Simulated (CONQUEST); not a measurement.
The system is SiC (Moissanite 3C).

```
CELL_PARAMETERS angstrom
3.08157 0.00000 0.00000
0.00000 3.08157 0.00000
0.00000 0.00000 4.35800
ATOMIC_POSITIONS crystal
Si 0.49646 0.52373 0.49926
Si 0.99646 0.02373 0.99926
C 0.00593 0.51903 0.26403
C 0.50593 0.01903 0.76403
```

The cell isn't the ideal one: atoms moved at random, drawn with an rms of 0.05 Å.

Base run:

```yaml
Program: CONQUEST 1.3
Functional: PBE
Potentials_or_basis: PseudoDojo NC PBE, DZP, grid cutoff 120 Ha
k_mesh: 9 × 9 × 6
Occupations: fermi-dirac, width 0.05 eV
Spin: no spin polarisation
```

Its results: band gap on the k mesh 0.99 eV; pressure 6.6 GPa; largest force 1.520 eV/Å.

After a change of settings the same cell gave: band gap on the k mesh 1.31 eV; pressure 21.2 GPa; largest force 1.736 eV/Å. Which change was it?
A. potentials or basis from PseudoDojo NC PBE, DZP, grid cutoff 120 Ha to PseudoDojo NC PBE, DZ, grid cutoff 120 Ha
B. potentials or basis from PseudoDojo NC PBE, DZP, grid cutoff 120 Ha to PseudoDojo NC PBE, SZP, grid cutoff 120 Ha
C. potentials or basis from PseudoDojo NC PBE, DZP, grid cutoff 120 Ha to PseudoDojo NC PBE, SZ, grid cutoff 120 Ha

A.

Caveats: an odd mesh through Γ misses points on the zone boundary, where band edges often lie; the basis of atomic orbitals isn't converged, which shifts pressures, moduli and gaps; the atomic basis is small (some runs); the box holds several primitive cells, so bands are folded and the points are those of the box's own zone (some runs).

Run times: 4 timed runs behind this (PBE single point) took 7 to 49 s of wall time each, on one thread of AMD EPYC 9R45 (Zen 5). Launch command: `Conquest`. The hosts were shared with other jobs, which can slow a run.
